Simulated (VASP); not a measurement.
# AgI (Fm-3m) in VASP: notebook

The runs below take AgI through single point, with PBE.

Everything below comes from runs of VASP 6.6.1. Logs are shortened: lines on timing, memory, paths and dates and some standing lists are left out, and cuts for length are marked.

### 1 Starting point

It takes space group Fm-3m (No. 225, cubic). The conventional cell has a = 6.067 Å, b = 6.067 Å, c = 6.067 Å, α = 90.00°, β = 90.00°, γ = 90.00°. Ag (site symmetry m-3m) is surrounded by 6 I at 3.03 Å. I (site symmetry m-3m) is surrounded by 6 Ag at 3.03 Å.

Measurements of this composition are mostly on another form, of space group No. 229.

### 2 Single point, PBE

The input, INCAR:

```
SYSTEM = AgI
ALGO     = Normal         ! electronic algorithm
EDIFF    = 1E-6           ! SCF threshold, eV
ENCUT    = 520            ! plane-wave cutoff, eV
GGA      = PE             ! functional
ISIF     = 2              ! what is computed and relaxed
ISMEAR   = -1             ! smearing method
LASPH    = .True.         ! aspherical terms in the spheres
LCHARG   = .True.         ! write CHGCAR
LELF     = .True.         ! ELF
LREAL    = .False.        ! projectors in reciprocal space
LVHAR    = .True.       
LWAVE    = .False.        ! write WAVECAR
NBANDS   = 16             ! bands
NELM     = 100            ! most SCF steps
PREC     = Accurate       ! precision mode
SIGMA    = 0.01           ! smearing width, eV
```

The input, KPOINTS:

```
k-points
0
Gamma
  8 8 8
  0 0 0
```

The input, POSCAR:

```
AgI
1.0
    0.0000000000      3.0335000000      3.0335000000
    3.0335000000      0.0000000000      3.0335000000
    3.0335000000      3.0335000000      0.0000000000
Ag I
1 1
Direct
    0.0000000000      0.0000000000      0.0000000000
    0.5000000000      0.5000000000      0.5000000000
```

Potentials or basis: VASP PAW PBE potentials, release 64 (Ag, I).

The run is started by

```
$ cat potpaw_PBE.64/Ag/POTCAR potpaw_PBE.64/I/POTCAR > POTCAR
$ mpirun -np 1 vasp_std > vasp.out
```

OUTCAR:

```text
SYSTEM = AgI
   EDIFF = 1E-6
   ENCUT = 520
   GGA = PE
   ISIF = 2
   ISMEAR = -1
   LASPH = .True.
   LREAL = .False.
   NELM = 100
   PREC = Accurate

 ion  position               nearest neighbor table
   1  0.000  0.000  0.000-   2 3.03   2 3.03   2 3.03   2 3.03   2 3.03   2 3.03
   2  0.500  0.500  0.500-   1 3.03   1 3.03   1 3.03   1 3.03   1 3.03   1 3.03

  LATTYP: Found a face centered cubic cell.
 ALAT       =     6.0670000000

  Lattice vectors:

 A1 = (   0.0000000000,   3.0335000000,   3.0335000000)
 A2 = (   3.0335000000,   0.0000000000,   3.0335000000)
 A3 = (   3.0335000000,   3.0335000000,   0.0000000000)

Analysis of symmetry for initial positions (statically):
=====================================================================
 Subroutine PRICEL returns:
 Original cell was already a primitive cell.

 Routine SETGRP: Setting up the symmetry group for a
 face centered cubic supercell.

 Subroutine GETGRP returns: Found 48 space group operations
 (whereof 48 operations were pure point group operations)
 out of a pool of 48 trial point group operations.

The static configuration has the point symmetry O_h .

Analysis of symmetry for dynamics (positions and initial velocities):
=====================================================================
 Subroutine PRICEL returns:
 Original cell was already a primitive cell.

 Routine SETGRP: Setting up the symmetry group for a
 face centered cubic supercell.

 Subroutine GETGRP returns: Found 48 space group operations
 (whereof 48 operations were pure point group operations)
 out of a pool of 48 trial point group operations.

The dynamic configuration has the point symmetry O_h .

 Subroutine INISYM returns: Found 48 space group operations
 (whereof 48 operations are pure point group operations),
 and found     1 'primitive' translations

----------------------------------------------------------------------------------------

                                     Primitive cell

  volume of cell :      55.8293

  direct lattice vectors                    reciprocal lattice vectors
     0.000000000  3.033500000  3.033500000    -0.164826108  0.164826108  0.164826108
     3.033500000  0.000000000  3.033500000     0.164826108 -0.164826108  0.164826108
     3.033500000  3.033500000  0.000000000     0.164826108  0.164826108 -0.164826108

  length of vectors
     4.290016841  4.290016841  4.290016841     0.285487194  0.285487194  0.285487194

  position of ions in fractional coordinates (direct lattice)
     0.000000000  0.000000000  0.000000000
     0.500000000  0.500000000  0.500000000

  ion indices of the primitive-cell ions
   primitive index   ion index
                 1           1
                 2           2

----------------------------------------------------------------------------------------

 KPOINTS: k-points

Automatic generation of k-mesh.
 Grid dimensions read from file:
 generate k-points for:    8    8    8

 Generating k-lattice:

  Cartesian coordinates                     Fractional coordinates (reciprocal lattice)
    -0.020603264  0.020603264  0.020603264     0.125000000  0.000000000  0.000000000
     0.020603264 -0.020603264  0.020603264     0.000000000  0.125000000  0.000000000
     0.020603264  0.020603264 -0.020603264     0.000000000  0.000000000  0.125000000

  Length of vectors
     0.035685899  0.035685899  0.035685899

  Shift w.r.t. Gamma in fractional coordinates (k-lattice)
     0.000000000  0.000000000  0.000000000

 Subroutine IBZKPT returns following result:
 ===========================================

 Found     29 irreducible k-points:

 Following reciprocal coordinates:
            Coordinates               Weight
  0.000000  0.000000  0.000000      1.000000
  0.125000  0.000000  0.000000      8.000000
  0.250000  0.000000  0.000000      8.000000
  0.375000  0.000000  0.000000      8.000000
  0.500000  0.000000  0.000000      4.000000
  0.125000  0.125000  0.000000      6.000000
[... 16 lines left out ...]
  0.500000  0.250000  0.125000     48.000000
 -0.375000  0.250000  0.125000     24.000000
 [... further k-points ...]
   k-points           NKPTS =     29   k-points in BZ     NKDIM =     29   number of bands    NBANDS=     16
   number of dos      NEDOS =    301   number of ions     NIONS =      2
   total plane-waves  NPLWV =  32768
   dimension x,y,z NGX =    32 NGY =   32 NGZ =   32
   dimension x,y,z NGXF=    64 NGYF=   64 NGZF=   64
   ions per type =               1   1
   NGX,Y,Z   is equivalent  to a cutoff of  12.40, 12.40, 12.40 a.u.
   NGXF,Y,Z  is equivalent  to a cutoff of  24.80, 24.80, 24.80 a.u.
 SYSTEM =  AgI
   PREC   = accura    normal or accurate (medium, high low for compatibility)
   ISTART =      0    job   : 0-new  1-cont  2-samecut
   ICHARG =      2    charge: 1-file 2-atom 10-const
   ISPIN  =      1    spin polarized calculation?
   LNONCOLLINEAR =      F non collinear calculations
   LSORBIT =      F    spin-orbit coupling
   LASPH  =      T    aspherical Exc in radial PAW
   ENCUT  =  520.0 eV  38.22 Ry    6.18 a.u.   7.98  7.98  7.98*2*pi/ulx,y,z
   NELM   =    100;   NELMIN=  2; NELMDL= -5     # of ELM steps
   EDIFF  = 0.1E-05   stopping-criterion for ELM
   LREAL  =      F    real-space projection
   EDIFFG = 0.1E-04   stopping-criterion for IOM
   NSW    =      0    number of steps for IOM
   IBRION =     -1    ionic relax: 0-MD 1-quasi-New 2-CG
   NFREE  =      0    steps in history (QN), initial steepest desc. (CG)
   ISIF   =      2    stress and relaxation
   ISYM   =      2    0-nonsym 1-usesym 2-fastsym
   POTIM  = 0.5000    time-step for ionic-motion
   TEBEG  =    0.0;   TEEND  =   0.0 temperature during run
   PSTRESS=    0.0 pullay stress
   NELECT =      18.0000    total number of electrons
   NUPDOWN=      -1.0000    fix difference up-down
   EMIN   =  10.00;   EMAX   =-10.00  energy-range for DOS
   EFERMI =   0.00;   METHOD = LEGACY
   ISMEAR =    -1;   SIGMA  =   0.01  broadening in eV -4-tet -1-fermi 0-gaus
   EFERMI_NEDOS =   21; number of points for ismear=-14 and -15
   IALGO  =     38    algorithm
   IMIX   =      4    mixing-type and parameters
     AMIX     =   0.40;   BMIX     =  1.00
     AMIX_MAG =   1.60;   BMIX_MAG =  1.00
  volume/ion in A,a.u.               =      27.91       188.38
  Fermi-wavevector in a.u.,A,eV,Ry     =   1.122565  2.121341 17.145425  1.260153
  Thomas-Fermi vector in A             =   2.259226
   LORBIT       =      0    0 simple, 1 ext, 2 COOP (PROOUT), +10 PAW based schemes
   GGA     = PE    functional components
   LHFCALC =     F    Hartree Fock is set to
   AEXX    =    0.0000 exact exchange contribution
   IVDW    =     0    specifies the selected vdW correction
   LEPSILON=     F    determine dielectric tensor
   LRPA    =     F    only Hartree local field effects (RPA)
 non-spin polarized calculation
  energy-cutoff  :      520.00
  volume of cell :       55.83
 maximum number of plane-waves:      1540
   NGX = 15   NGY = 15   NGZ = 15

 number of electron      17.9999998 magnetization

 Free energy of the ion-electron system (eV)
  ---------------------------------------------------
  ext. energy  EPLUGINS =         0.00000000
  ---------------------------------------------------
  free energy    TOTEN  =        -4.58802072 eV

  energy without entropy =       -4.58802072  energy(sigma->0) =       -4.58802072

 E-fermi :   5.3958     XC(G=0):  -9.6844

 val. band max:        5.1725809843   @ k =   0.5000   0.0000   0.0000
 cond. band min:       5.7777223170   @ k =   0.5000   0.5000   0.0000
 fundamental gap:      0.6051413327
 Fermi energy:         5.3958206904

 k-point     1 :       0.0000    0.0000    0.0000
  band No.  band energies     occupation
      1      -7.9189      2.00000
      2       1.8457      2.00000
      3       1.8457      2.00000
      4       1.8925      2.00000
      5       1.8925      2.00000
      6       1.8925      2.00000
[... 8 lines left out ...]
     15      14.6465      0.00000
     16      14.6465      0.00000

 k-point     2 :       0.1250    0.0000    0.0000
  band No.  band energies     occupation
      1      -7.8377      2.00000
      2       1.6543      2.00000
      3       1.6543      2.00000
      4       1.7694      2.00000
      5       1.9202      2.00000
      6       1.9202      2.00000
[... 8 lines left out ...]
     15      14.0644      0.00000
     16      14.3131      0.00000

 k-point     3 :       0.2500    0.0000    0.0000
  band No.  band energies     occupation
      1      -7.6277      2.00000
      2       1.1014      2.00000
      3       1.2998      2.00000
      4       1.2998      2.00000
      5       1.9988      2.00000
      6       1.9988      2.00000
[... 8 lines left out ...]
     15      14.5887      0.00000
     16      14.5887      0.00000

 k-point     4 :       0.3750    0.0000    0.0000
  band No.  band energies     occupation
      1      -7.3931      2.00000
      2       0.2718      2.00000
      3       1.0276      2.00000
      4       1.0276      2.00000
      5       2.0804      2.00000
      6       2.0804      2.00000
[... 8 lines left out ...]
     15      15.6724      0.00000
     16      15.6724      0.00000
[... 324 lines left out ...]
 k-point    22 :       0.3750    0.2500    0.1250
  band No.  band energies     occupation
      1      -7.4894      2.00000
      2       0.6587      2.00000
      3       1.2892      2.00000
      4       1.5921      2.00000
      5       1.9831      2.00000
      6       2.0601      2.00000
[... 8 lines left out ...]
     15      16.6619      0.00000
     16      16.7357      0.00000

 k-point    23 :       0.5000    0.2500    0.1250
  band No.  band energies     occupation
      1      -7.3146      2.00000
      2       0.4416      2.00000
      3       1.0477      2.00000
      4       1.3125      2.00000
      5       2.0494      2.00000
      6       2.1228      2.00000
[... 8 lines left out ...]
     15      16.7476      0.00000
     16      17.2220      0.00000

 k-point    24 :      -0.3750    0.2500    0.1250
  band No.  band energies     occupation
      1      -7.2378      2.00000
      2       0.3613      2.00000
      3       1.0459      2.00000
      4       1.0511      2.00000
      5       2.0938      2.00000
      6       2.1273      2.00000
[... 8 lines left out ...]
     15      15.6795      0.00000
     16      17.7177      0.00000

 [... further k-points ...]

------------------------ aborting loop because EDIFF is reached ----------------------------------------

  FORCE on cell =-STRESS in cart. coord.  units (eV):
  Direction    XX          YY          ZZ          XY          YZ          ZX
  --------------------------------------------------------------------------------------
  -------------------------------------------------------------------------------------
  Total        0.5926228      0.5926228      0.5926228      0.0000000      0.0000000     -0.0000000
  in kB       17.0069695     17.0069695     17.0069695      0.0000000      0.0000000     -0.0000000
  external PRESSURE =      17.0069695 kB  Pullay stress =       0.0000000 kB

 VOLUME and BASIS-vectors are now :
 -----------------------------------------------------------------------------
  energy-cutoff  :      520.00
  volume of cell :       55.83
      direct lattice vectors                 reciprocal lattice vectors
     0.000000000  3.033500000  3.033500000    -0.164826108  0.164826108  0.164826108
     3.033500000  0.000000000  3.033500000     0.164826108 -0.164826108  0.164826108
     3.033500000  3.033500000  0.000000000     0.164826108  0.164826108 -0.164826108

 POSITION                                       TOTAL-FORCE (eV/Angst)
 -----------------------------------------------------------------------------------
      0.00000      0.00000      0.00000        -0.000000      0.000000     -0.000000
      3.03350      3.03350      3.03350         0.000000      0.000000      0.000000
 -----------------------------------------------------------------------------------
    total drift:                                0.000000     -0.000000     -0.000000

  FREE ENERGIE OF THE ION-ELECTRON SYSTEM (eV)
  ---------------------------------------------------
  free  energy   TOTEN  =        -4.5880207236 eV

  energy  without entropy=       -4.5880207235  energy(sigma->0) =       -4.58802072
```

Wall time 13 s (1 thread of AMD EPYC 9R45 (Zen 5), shared host); peak memory 0.16 GiB.

Results:

```
Free energy            : -4.5880 eV
Pressure               : 1.7 GPa
Band gap on the k mesh : 0.61 eV, indirect (least direct gap 2.44 eV)
```

Caveat: spin-orbit coupling is left out, which moves the levels of the heavy elements. A k mesh can miss the band edges.

### 3 Single point, PBE (volume scaled by 1.025)

The input, INCAR:

```
ALGO     = Fast           # electronic algorithm
EDIFF    = 1E-7           # SCF threshold, eV
ENCUT    = 520            # plane-wave cutoff, eV
GGA      = PE             # functional
ISIF     = 2              # what is computed and relaxed
ISMEAR   = -1             # smearing method
LASPH    = True           # aspherical terms in the spheres
LCHARG   = True           # write CHGCAR
LELF     = True           # ELF
LREAL    = False          # projectors in reciprocal space
LVHAR    = True         
LWAVE    = False          # write WAVECAR
NBANDS   = 16             # bands
NELM     = 60             # most SCF steps
PREC     = Accurate       # precision mode
SIGMA    = 0.01           # smearing width, eV
```

The input, KPOINTS:

```
k-points
0
Gamma
  8 8 8
```

The input, POSCAR:

```
AgI
1.0
    0.0000000000      3.0585713849      3.0585713849
    3.0585713849      0.0000000000      3.0585713849
    3.0585713849      3.0585713849      0.0000000000
Ag I
1 1
Direct
    0.0000000000      0.0000000000      0.0000000000
    0.5000000000      0.5000000000      0.5000000000
```

Potentials or basis: VASP PAW PBE potentials, release 64 (Ag, I).

The run is started by

```
$ cat potpaw_PBE.64/Ag/POTCAR potpaw_PBE.64/I/POTCAR > POTCAR
$ mpirun -np 1 vasp_std > vasp.out
```

OUTCAR:

```text
EDIFF = 1E-7
   ENCUT = 520
   GGA = PE
   ISIF = 2
   ISMEAR = -1
   LASPH = True
   LREAL = False
   NELM = 60
   PREC = Accurate

 ion  position               nearest neighbor table
   1  0.000  0.000  0.000-   2 3.06   2 3.06   2 3.06   2 3.06   2 3.06   2 3.06
   2  0.500  0.500  0.500-   1 3.06   1 3.06   1 3.06   1 3.06   1 3.06   1 3.06

  LATTYP: Found a face centered cubic cell.
 ALAT       =     6.1171427698

  Lattice vectors:

 A1 = (   0.0000000000,   3.0585713849,   3.0585713849)
 A2 = (   3.0585713849,   0.0000000000,   3.0585713849)
 A3 = (   3.0585713849,   3.0585713849,   0.0000000000)

Analysis of symmetry for initial positions (statically):
=====================================================================
 Subroutine PRICEL returns:
 Original cell was already a primitive cell.

 Routine SETGRP: Setting up the symmetry group for a
 face centered cubic supercell.

 Subroutine GETGRP returns: Found 48 space group operations
 (whereof 48 operations were pure point group operations)
 out of a pool of 48 trial point group operations.

The static configuration has the point symmetry O_h .

Analysis of symmetry for dynamics (positions and initial velocities):
[... 160 lines left out ...]
 E-fermi :   5.0760     XC(G=0):  -9.5625

 val. band max:        4.8444572629   @ k =   0.5000   0.0000   0.0000
 cond. band min:       5.5159477221   @ k =   0.5000   0.5000   0.0000
 fundamental gap:      0.6714904592
 Fermi energy:         5.0759554034

 k-point     1 :       0.0000    0.0000    0.0000
  band No.  band energies     occupation
      1      -8.0860      2.00000
      2       1.6292      2.00000
      3       1.6292      2.00000
      4       1.6749      2.00000
      5       1.6749      2.00000
      6       1.6749      2.00000
[... 433 lines left out ...]
      3       0.8643      2.00000
      4       0.8746      2.00000
      5       1.8628      2.00000
      6       1.8955      2.00000
[... 8 lines left out ...]
     15      15.2954      0.00000
     16      17.3455      0.00000

 [... further k-points ...]

------------------------ aborting loop because EDIFF is reached ----------------------------------------

  FORCE on cell =-STRESS in cart. coord.  units (eV):
  Direction    XX          YY          ZZ          XY          YZ          ZX
  --------------------------------------------------------------------------------------
  -------------------------------------------------------------------------------------
  Total        0.2437891      0.2437891      0.2437891      0.0000000      0.0000000      0.0000000
  in kB        6.8255708      6.8255708      6.8255708      0.0000000      0.0000000      0.0000000
  external PRESSURE =       6.8255708 kB  Pullay stress =       0.0000000 kB

 VOLUME and BASIS-vectors are now :
 -----------------------------------------------------------------------------
  energy-cutoff  :      520.00
  volume of cell :       57.23
      direct lattice vectors                 reciprocal lattice vectors
     0.000000000  3.058571385  3.058571385    -0.163475014  0.163475014  0.163475014
     3.058571385  0.000000000  3.058571385     0.163475014 -0.163475014  0.163475014
     3.058571385  3.058571385  0.000000000     0.163475014  0.163475014 -0.163475014

 POSITION                                       TOTAL-FORCE (eV/Angst)
 -----------------------------------------------------------------------------------
      0.00000      0.00000      0.00000        -0.000000      0.000000      0.000000
      3.05857      3.05857      3.05857         0.000000     -0.000000     -0.000000
 -----------------------------------------------------------------------------------
    total drift:                                0.000000     -0.000000     -0.000000

  FREE ENERGIE OF THE ION-ELECTRON SYSTEM (eV)
  ---------------------------------------------------
  free  energy   TOTEN  =        -4.5984831312 eV

  energy  without entropy=       -4.5984831312  energy(sigma->0) =       -4.59848313
```

stdout:

```text
POSCAR found type information on POSCAR AgI
 POSCAR found :  2 types and       2 ions
 scaLAPACK will be used
 LDA part: xc-table for (Slater+PW92), standard interpolation
 POSCAR, INCAR and KPOINTS ok, starting setup
 FFT: planning ... GRIDC
 FFT: planning ... GRID_SOFT
 FFT: planning ... GRID
 WAVECAR not read
 entering main loop
```

Run time: 16 s. Hardware: 1 thread of AMD EPYC 9R45 (Zen 5), shared host; peak memory 0.16 GiB.

What came out:

* Free energy: -4.5985 eV
* Pressure: 0.7 GPa
* Band gap on the k mesh: 0.67 eV, indirect (least direct gap 2.35 eV)

Levels at points of the mesh, in eV from the valence-band top:
```csv
k point,band 6,band 7,band 8,band 9,band 10,band 11,band 12,band 13
"(0.00, 0.00, 0.00)",-3.17,-1.34,-1.34,-1.34,1.01,8.14,8.14,8.14
"(0.50, 0.00, 0.00)",-2.96,-2.62,0.00,0.00,3.36,5.34,5.34,5.97
"(0.50, 0.50, 0.00)",-2.88,-2.70,-2.43,-2.43,0.67,5.58,9.33,9.93
```

Caveat: spin-orbit coupling is left out, which moves the levels of the heavy elements. A k mesh can miss the band edges.
